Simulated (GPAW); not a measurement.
Crystal: PdAu3.

```
Au Pd
1.0
     4.07108    0.00000    0.00000
     0.00000    4.07108    0.00000
     0.00000    0.00000    4.07108
Au Pd
3 1
Direct
  0.50000 0.50000 0.00000
  0.50000 0.00000 0.50000
  0.00000 0.50000 0.50000
  0.00000 0.00000 0.00000
```

The cell comes from a database or a generator and needn't be the stable form of this composition.

- Program: GPAW 26.7.0
- Task: relaxation of cell and atoms
- Functional: PBEsol
- Dispersion: D3(BJ)+ATM
- Potentials or basis: PAW data sets generated in the run's folder for this functional
- Cutoff: 600 eV
- Basis: pw
- k mesh: 7 × 7 × 7
- Occupations: fermi-dirac, width 0.05 eV
- Spin: no spin polarisation

At the start: pressure -7.4 GPa; volume 16.87 Å³/atom.

Where does the relaxation end?

Over 4 steps the energy falls by 16.3 meV/atom and the volume is 16.19 Å³/atom (-4.0 %); space group Pm-3m (No. 221, to 0.05 Å).

Step by step:
| step | energy change (eV) | largest force (eV/Å) | pressure (GPa) | volume (Å³) |
| --- | --- | --- | --- | --- |
| 1 | 0.0000 | 0.0000 | -7.37 | 67.47 |
| 2 | -0.0233 | 0.0000 | -6.04 | 66.91 |
| 3 | -0.0648 | 0.0000 | 0.57 | 64.55 |
| 4 | -0.0652 | 0.0000 | -0.04 | 64.75 |

Final structure:
```
CELL_PARAMETERS angstrom
4.01549 0.00000 0.00000
0.00000 4.01549 0.00000
0.00000 0.00000 4.01549
ATOMIC_POSITIONS crystal
Au 0.50000 0.50000 0.00000
Au 0.50000 0.00000 0.50000
Au 0.00000 0.50000 0.50000
Pd 0.00000 0.00000 0.00000
```

Caveat: with these Cu and Au data sets, volumes or pressures lay over 1.5 % or 2 GPa off other programs in two to four cells of ten; the real-space grid changes only in steps as the cell moves; pairwise dispersion overbinds metals, which lowers pressure and volume.

Run time: the GPAW run behind this (4 atoms in its input) took 2.1 min on one thread of Arm Neoverse V2. The host was shared with other jobs, which can slow a run.
